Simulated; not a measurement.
## Sr₂NCl (R-3m), one atom moved over a plane

The calculation used DFT LDA, scalar-relativistic, plane waves, PAW. The runs took a 420 eV cutoff, a Γ-centred 12×12×12 mesh and Gaussian smearing (0.05 eV). No spin polarisation. Energies are free energies at this smearing, counted from the undisturbed cell; pressure is positive in compression.

Zero of the scan (as given, not relaxed at this level; it stands at -3.4 GPa, and it needn't be the usual structure):

```
Sr N Cl
1.0
     1.94430    1.12254    6.96590
    -1.94430    1.12254    6.96590
     0.00000   -2.24508    6.96590
Sr N Cl
2 1 1
Cartesian
  0.0000 0.0000 4.8232
  0.0000 0.0000 16.0745
  0.0000 0.0000 10.4489
  0.0000 0.0000 0.0000
```

Atom 1 (Sr) is moved by p along (1.000, 0.000, 0.000) and q along (0.000, 1.000, 0.000) (Å), all else fixed. Points are written (p, q).

Energy above the undisturbed cell in eV/cell (a dash: not computed):

| p \ q | -0.300 | -0.150 | 0.000 | 0.150 | 0.300 |
| --- | --- | --- | --- | --- | --- |
| -0.300 | 0.26 | 0.16 | 0.11 | 0.13 | 0.21 |
| 0.000 | 0.10 | – | 0.00 | – | 0.12 |
| 0.300 | 0.26 | 0.16 | 0.11 | 0.13 | 0.21 |

Pressure in GPa:

```
 p \ q  -0.300  -0.150  0.000  0.150  0.300
-0.300    -1.7    -2.3   -2.7   -2.6   -2.1
 0.000    -2.8       –   -3.4      –   -2.6
 0.300    -1.7    -2.3   -2.7   -2.6   -2.1
```

Gap on the k-mesh in eV:

```csv
p \ q,-0.300,-0.150,0.000,0.150,0.300
-0.300,1.46,1.47,1.56,1.71,1.68
0.000,1.70,–,1.73,–,1.49
0.300,1.46,1.47,1.56,1.71,1.68
```

Cost: 8 of the runs behind this (LDA single point; inputs of 4 atoms) took 20 s to 2.7 min of wall time each (median 2.6 min), on one thread of Arm Neoverse V1. Launch command: `dft run input.yaml --threads 1 --pin off --max-ram 2560MiB --backend cpu --events-out ev --progress --plain --runs-dir out`. The hosts were shared, so the times are rough. The program was a development build.
